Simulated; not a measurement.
# CdAu (P-6m2): convergence with wavefunction cutoff

Aim: find how far wavefunction cutoff must go before the results for CdAu settle, at r2SCAN. This setting moves, with any that are tied to it; all else stays.

All numbers are computed with an electronic-structure code; they aren't measurements. Logs are shortened: lines on timing, memory, paths and dates and some standing lists are left out, and cuts for length are marked.

**1. The crystal as given**

The structure is hexagonal, space group P-6m2 (No. 187). The conventional cell has a = 3.090 Å, b = 3.090 Å, c = 4.601 Å, α = 90.00°, β = 90.00°, γ = 120.00°. Au (site symmetry -6m2) is surrounded by 6 Cd at 2.91 Å and 6 Au at 3.09 Å. Cd (site symmetry -6m2) is surrounded by 6 Au at 2.91 Å and 6 Cd at 3.09 Å.

The cell comes from a database or a generator and needn't be the stable form of this composition.

**2. With wavefunction cutoff 200 eV**

input.yaml

```yaml
crystal:
  lattice:
    - [3.0903320757, 0.0, 0.0]
    - [-1.5451660378, 2.6763060837, 0.0]
    - [0.0, 0.0, 4.60128205]
  atoms:
    - { symbol: Au, position: [0.3333333333, 0.6666666667, 0.5] }
    - { symbol: Cd, position: [0.0, 0.0, 0.0] }
hamiltonian:
  xc: r2scan
  pseudopotentials: { kind: paw }
kpoints:
  mp_grid: { grid: [8, 8, 5] }
scf:
  occupations: { method: methfessel_paxton, width: 0.1 }
output:
  forces: true
  stress: true
  eigenvalues: true
basis:
  ecutwfc: "200 eV"
```

Potentials or basis: built-in PAW.

Started as:

```
$ dft run input.yaml --threads 2 --pin off --max-ram 5632MiB --backend cpu --events-out ev --progress --plain --runs-dir out
```

What it wrote:

```text
Warning: basis.ecutwfc = 200 eV is below the records' recommended 500 eV, and the density's cutoff is lower with it unless basis.ecutrho_ratio is high enough to keep the records' density cutoff: compare with a run at a higher cutoff
Warning: RAYON_NUM_THREADS=2 ignored (pool sized by the plan → 2); use --threads N
Engine: dft, x86_64-unknown-linux-gnu
Pseudopotentials: kind: paw
Pseudopotential: Au, paw, valence charge 19, recommended cutoff 500 eV (meta_gga), Au.paw
Pseudopotential: Cd, paw, valence charge 20, recommended cutoff 500 eV (meta_gga), Cd.paw
Functional definition: r2SCAN
  parameter k0 = 0.174
  parameter k1 = 0.065
  parameter a1 = 4.9479
  exchange = r2scan_x(k0 = k0, k1 = k1, a1 = a1)
  correlation = r2scan_c
Crystal: 2 atoms, lattice volume = 38.056 Å³
Basis set: ecut = 200 eV, 263 PW (Γ), exchange–correlation on 60×60×96 points (64 copies of the dense FFT grid, shifted against one another)
Bands: 24, of which v1, the nominal top of the filled ones, is band 20 counted from 1 (19 counted from 0)
Symmetry: 12 space group operations
Space group: P-6m2 (ITA 187), of the structure as read, at distance tolerance 3.4e-5 Å
k-points: 30 of 320 (time reversal used)
Non-local potential: Au, projectors of the file, l = 0: 3, l = 1: 2, l = 2: 2, l = 3: 1
Non-local potential: Cd, projectors of the file, l = 0: 3, l = 1: 2, l = 2: 2, l = 3: 1
PAW form: soft (Blöchl's): semilocal exchange-correlation on the pseudo side does not see the compensation charge
PAW frozen core: Au, regenerated for the run's functional (the file was generated under x = pbe(κ = 0.804, μ = 0.2195149727645171), c = pbe(β = 0.06672455060314922))
PAW frozen core: Cd, regenerated for the run's functional (the file was generated under x = pbe(κ = 0.804, μ = 0.2195149727645171), c = pbe(β = 0.06672455060314922))
PAW one-centre angular grid: Au, 590 points (default); XC on 160 Gauss nodes
PAW one-centre angular grid: Cd, 590 points (default); XC on 160 Gauss nodes
Initial density: superposition of atomic densities (neutral atoms: chi_scale 0, normalization atom), corrected by the library's trained network
Initial wavefunctions: pseudopotential atomic-orbital guess
Functional: x = r2scan, c = r2scan; τ floored in thin density (d = 2e-4 eV/Å³)
SCF iter   1: F=—  HF=-21410.651708 eV  |F-HF|=—  |Δ(HF+E_count)|=         —  Δρ=1.52e-1  dr2=4.09e0  dr2_τ=9.93e-1  ethr=1.77e-3  ⟨swp⟩=4.4  Hψ=2538  notcnv=0
preconditioner: auto → Resta (q_TF=auto, 2.739 Å⁻¹)  ε∞=5.9  [insulator: Δε(μ)=0.226 eV  Ē_g=13.076 eV  σ=0.100 eV  W_gap=0.58  n_scr=22 (ndim 8)  ℏωp=28.9 eV  f_vac=0.000  D(μ)=0.51/eV (n_scr^D=2)  ε∞_Penn≈5.9]
SCF iter   2: F=—  HF=-21408.955281 eV  |F-HF|=—  |Δ(HF+E_count)|=    1.70e0  S|Δr|=    0.00e0  Δρ=5.65e-2  dr2=4.05e-1  dr2_τ=6.37e-2  ethr=1.77e-3  ⟨swp⟩=2.0  Hψ=1669  notcnv=0  defer=10
preconditioner: auto → Kerker (q_TF=auto, 2.739 Å⁻¹)  [metal: Δε(μ)=0.054 eV  Ē_g=13.720 eV  σ=0.100 eV  W_gap=0.41  n_scr=22 (ndim 8)  ℏωp=28.9 eV  f_vac=0.000  D(μ)=0.71/eV (n_scr^D=2)]
SCF iter   3: F=—  HF=-21408.898201 eV  |F-HF|=—  |Δ(HF+E_count)|=   5.71e-2  S|Δr|=    0.00e0  Δρ=1.61e-2  dr2=5.57e-2  dr2_τ=9.03e-3  ethr=1.04e-3  ⟨swp⟩=2.0  Hψ=1354  notcnv=0  defer=10
SCF iter   4: F=—  HF=-21408.905297 eV  |F-HF|=—  |Δ(HF+E_count)|=   7.10e-3  S|Δr|=    0.00e0  Δρ=2.73e-3  dr2=3.68e-3  dr2_τ=4.17e-5  ethr=1.43e-4  ⟨swp⟩=2.0  Hψ=1001  notcnv=0  defer=10
SCF iter   5: F=—  HF=-21408.904962 eV  |F-HF|=—  |Δ(HF+E_count)|=   3.36e-4  S|Δr|=    0.00e0  Δρ=1.03e-3  dr2=2.94e-4  dr2_τ=1.77e-5  ethr=9.45e-6  ⟨swp⟩=2.0  Hψ=1075  notcnv=0  defer=10
SCF iter   6: F=—  HF=-21408.905008 eV  |F-HF|=—  |Δ(HF+E_count)|=   4.57e-5  S|Δr|=    0.00e0  Δρ=2.37e-4  dr2=3.90e-5  dr2_τ=6.96e-7  ethr=7.55e-7  ⟨swp⟩=2.1  Hψ=1090  notcnv=0  defer=10
SCF iter   7: F=—  HF=-21408.905022 eV  |F-HF|=—  |Δ(HF+E_count)|=   1.45e-5  S|Δr|=    0.00e0  Δρ=9.58e-5  dr2=3.98e-6  dr2_τ=2.19e-7  ethr=1.00e-7  ⟨swp⟩=2.0  Hψ=1043  notcnv=0  defer=10
SCF iter   8: F=—  HF=-21408.905023 eV  |F-HF|=—  |Δ(HF+E_count)|=   5.63e-7  S|Δr|=    0.00e0  Δρ=5.12e-5  dr2=1.03e-6  dr2_τ=5.56e-8  ethr=1.02e-8  ⟨swp⟩=2.1  Hψ=926  notcnv=0  defer=10
SCF iter   9: F=-21408.905022 eV  HF=-21408.905022 eV  |F-HF|=8.84e-9  |Δ(HF+E_count)|=   1.26e-7  S|Δr|=    0.00e0  Δρ=7.88e-6  dr2=2.38e-8  dr2_τ=1.04e-9  ethr=2.56e-10  ⟨swp⟩=4.5  Hψ=2773  notcnv=0
SCF 1 converged in 9 iterations: F = -21408.905022 eV  dr2 = 2.38e-8
SCF converged after 9 iterations
Stability not checked: this state was not tested for a lower state beside it, because cold or Methfessel-Paxton smearing, or corrected tetrahedra, fill the levels in a way that the test cannot read (fill_not_monotonic; see scf.lower_state_search)
Free energy (F): -21408.905022 eV
Harris-Foulkes:  -21408.905022 eV  (|F-HF|=8.84e-9)
Internal energy: -21408.905517 eV  (E = F + TS)
E sigma→0 (E₀):  -21408.905146 eV
Entropy (-TS):   0.000495 eV (0.247 meV/atom)
Fermi energy:    17.695949 eV
--- Per-component energies (eV) ---
  E_band       = -696.898275
  E_kinetic    = 1182.618609
  E_local      = -4533.171547  (includes V_loc(G=0)·N_el)
  E_nonlocal   = 43.838390
  E_hartree    = 2030.683852
  E_xc         = -400.624143
  E_vxc        = -574.014676  (∫ρ·V_xc dr)
  E_paw        = -13812.828102  (= ΣΔE_a)
  E_vpaw       = -917.337049  (= ΣTr[D̂ρ^β])
  E_aug_tail   = -0.002003  (compensation charges beyond the density's cutoff)
  E_vtau       = 39.792915  (kinetic-family band-sum trace: ∫τ·v_τ [+ j·A + Jᵃ·Aᵃ] dr)
  E_ewald      = -5918.679479
  E_core_change = -0.741094  (= ΣΔE_core)
  E_smearing   = 0.000495  (= −TS)
  E_closure    = -0.000000  (closes the sum)
  Σ components = -21408.905022   (vs F -21408.905022, Δ=0.00e0)
--- Forces (eV/Å), atoms counted from 1 ---
  atom   1  Au    -0.00000000     0.00000000     0.00000000
  atom   2  Cd     0.00000000     0.00000000    -0.00000000
  max |Σ_I F_I| component: 1.85e-17 eV/Å
--- Stress (GPa, compression-positive) ---
       18.813564      -0.000000      -0.000000
       -0.000000      18.813564       0.000000
       -0.000000       0.000000      -3.546407
  P = ⅓ Tr σ = 11.3602 GPa (113.602 kbar)
--- Band table (eV; the first three rows and the last of 30) ---
  k-point 0: bands = ["-93.0999", "-91.9972", "-51.6297", "-51.6297", "-51.6239", "-43.1994", "-43.0163", "-43.0163", "5.9760", "6.5798", "6.5798", "7.2451", "7.2451", "7.9641", "11.1190", "12.5015", "12.5015", "13.4467", "13.4467", "16.6579", "19.3232", "31.3243", "32.0835", "32.0835"]
  k-point 1: bands = ["-93.0624", "-91.9354", "-51.5942", "-51.5942", "-51.4757", "-43.0550", "-42.9815", "-42.9815", "6.3330", "6.6179", "6.6179", "7.5060", "7.5060", "8.3686", "11.2791", "12.5685", "12.5685", "13.6498", "13.6498", "14.5529", "22.3676", "31.1416", "32.3200", "32.3200"]
  k-point 2: bands = ["-93.0616", "-91.9352", "-51.6078", "-51.6078", "-51.4444", "-43.0237", "-42.9988", "-42.9988", "6.5813", "6.5813", "6.6751", "7.3463", "7.3463", "9.4623", "10.9433", "12.6123", "12.6123", "12.6684", "13.5828", "13.5828", "26.5575", "30.5681", "31.7813", "32.0643"]
  k-point 29: bands = ["-93.0279", "-91.8841", "-51.5198", "-51.4909", "-51.4844", "-43.0906", "-42.9138", "-42.9111", "6.6262", "6.9276", "7.0536", "7.4141", "7.6204", "11.9069", "12.3065", "12.5149", "13.2997", "13.4697", "17.9026", "19.2702", "19.7531", "21.1665", "21.9494", "24.1276"]
```

It took 1 s on 2 threads of Intel Xeon Platinum 8488C (Sapphire Rapids), shared host; peak memory 0.37 GiB.

Results:

```yaml
Free_energy: -21408.9050 eV
Pressure: 11.4 GPa
Band_gap_on_the_k_mesh: none (metal or under the smearing width)
```

**3. With wavefunction cutoff 250 eV**

Edit input.yaml of step 2 so:

```diff
@@ -20,2 +20,2 @@
 basis:
-  ecutwfc: "200 eV"
+  ecutwfc: "250 eV"
```

Potentials or basis: built-in PAW.

Started as:

```
$ dft run input.yaml --threads 2 --pin off --max-ram 5632MiB --backend cpu --events-out ev --progress --plain --runs-dir out
```

Wall time 1 s (2 threads of Intel Xeon Platinum 8488C (Sapphire Rapids), shared host); peak memory 0.37 GiB.

Results:

```
Free energy            : -21429.1166 eV
Pressure               : 0.5 GPa
Band gap on the k mesh : none (metal or under the smearing width)
```

**4. With wavefunction cutoff 300 eV**

Edit input.yaml of step 3 so:

```diff
@@ -20,2 +20,2 @@
 basis:
-  ecutwfc: "250 eV"
+  ecutwfc: "300 eV"
```

Started as:

```
$ dft run input.yaml --threads 2 --pin off --max-ram 5632MiB --backend cpu --events-out ev --progress --plain --runs-dir out
```

It took 1.2 s on 2 threads of Intel Xeon Platinum 8488C (Sapphire Rapids), shared host; peak memory 0.39 GiB.

What came out:

```
Free energy            : -21431.6819 eV
Pressure               : -0.9 GPa
Band gap on the k mesh : none (metal or under the smearing width)
```

**5. With wavefunction cutoff 350 eV**

Edit input.yaml of step 4 so:

```diff
@@ -20,2 +20,2 @@
 basis:
-  ecutwfc: "300 eV"
+  ecutwfc: "350 eV"
```

Started as:

```
$ dft run input.yaml --threads 2 --pin off --max-ram 5632MiB --backend cpu --events-out ev --progress --plain --runs-dir out
```

Run time: 1.5 s. Hardware: 2 threads of Intel Xeon Platinum 8488C (Sapphire Rapids), shared host; peak memory 0.41 GiB.

What came out:

- Free energy: -21431.9051 eV
- Pressure: -0.6 GPa
- Band gap on the k mesh: none (metal or under the smearing width)

**6. With wavefunction cutoff 400 eV**

Edit input.yaml of step 5 so:

```diff
@@ -20,2 +20,2 @@
 basis:
-  ecutwfc: "350 eV"
+  ecutwfc: "400 eV"
```

Potentials or basis: built-in PAW.

Started as:

```
$ dft run input.yaml --threads 2 --pin off --max-ram 5632MiB --backend cpu --events-out ev --progress --plain --runs-dir out
```

Run time: 1.7 s. Hardware: 2 threads of Intel Xeon Platinum 8488C (Sapphire Rapids), shared host; peak memory 0.45 GiB.

Results (log left out):

```
Free energy            : -21431.9156 eV
Pressure               : -0.6 GPa
Band gap on the k mesh : none (metal or under the smearing width)
```

**7. With wavefunction cutoff 450 eV**

Edit input.yaml of step 6 so:

```diff
@@ -20,2 +20,2 @@
 basis:
-  ecutwfc: "400 eV"
+  ecutwfc: "450 eV"
```

Started as:

```
$ dft run input.yaml --threads 2 --pin off --max-ram 5632MiB --backend cpu --events-out ev --progress --plain --runs-dir out
```

Run time: 2.1 s. Hardware: 2 threads of Intel Xeon Platinum 8488C (Sapphire Rapids), shared host; peak memory 0.45 GiB.

The run converged. Its results:

| Property | Result |
| --- | --- |
| Free energy | -21431.9233 eV |
| Pressure | -0.6 GPa |
| Band gap on the k mesh | none (metal or under the smearing width) |

**8. With wavefunction cutoff 500 eV**

Edit input.yaml of step 7 so:

```diff
@@ -20,2 +20,2 @@
 basis:
-  ecutwfc: "450 eV"
+  ecutwfc: "500 eV"
```

Started as:

```
$ dft run input.yaml --threads 2 --pin off --max-ram 5632MiB --backend cpu --events-out ev --progress --plain --runs-dir out
```

It took 2 s on 2 threads of Intel Xeon Platinum 8488C (Sapphire Rapids), shared host; peak memory 0.47 GiB.

Results (log left out):

```
Free energy            : -21431.9287 eV
Pressure               : -0.6 GPa
Band gap on the k mesh : none (metal or under the smearing width)
```

**9. With wavefunction cutoff 600 eV**

Edit input.yaml of step 8 so:

```diff
@@ -20,2 +20,2 @@
 basis:
-  ecutwfc: "500 eV"
+  ecutwfc: "600 eV"
```

Potentials or basis: built-in PAW.

Started as:

```
$ dft run input.yaml --threads 2 --pin off --max-ram 5632MiB --backend cpu --events-out ev --progress --plain --runs-dir out
```

It took 2.5 s on 2 threads of Intel Xeon Platinum 8488C (Sapphire Rapids), shared host; peak memory 0.51 GiB.

The run converged. Its results:

```yaml
Free_energy: -21431.9321 eV
Pressure: -0.6 GPa
Band_gap_on_the_k_mesh: none (metal or under the smearing width)
```

**10. With wavefunction cutoff 800 eV**

Edit input.yaml of step 9 so:

```diff
@@ -20,2 +20,2 @@
 basis:
-  ecutwfc: "600 eV"
+  ecutwfc: "800 eV"
```

Started as:

```
$ dft run input.yaml --threads 2 --pin off --max-ram 5632MiB --backend cpu --events-out ev --progress --plain --runs-dir out
```

Run time: 3.7 s. Hardware: 2 threads of Intel Xeon Platinum 8488C (Sapphire Rapids), shared host; peak memory 0.6 GiB.

Results (log left out):

```yaml
Free_energy: -21431.9343 eV
Pressure: -0.6 GPa
Band_gap_on_the_k_mesh: none (metal or under the smearing width)
```

**11. Result**

```tsv
wavefunction cutoff	energy less the tightest run, at zero smearing (meV/atom)	pressure (GPa)	SCF cycles	CPU time (s)	peak memory (GiB)
200 eV	11514.61	11.36	9	1.8	0.37
250 eV	1408.82	0.50	8	1.8	0.37
300 eV	126.22	-0.94	7	2.3	0.39
350 eV	14.60	-0.57	7	2.7	0.41
400 eV	9.36	-0.62	7	3.2	0.45
450 eV	5.48	-0.61	7	3.8	0.45
500 eV	2.77	-0.61	7	3.8	0.47
600 eV	1.09	-0.63	7	4.9	0.51
800 eV	0.00	-0.63	7	7.2	0.6
```

Against the tightest run, the pressure stays within 0.1 GPa from 350 eV on. Not settled before the last step: the energy (to 1 meV/atom). The tightest run that finished is the yardstick and may itself not be fully converged.

Caveats: the PAW data sets come from PBE, with cores solved anew for the run's functional, which leaves a small shift of forces and pressure.
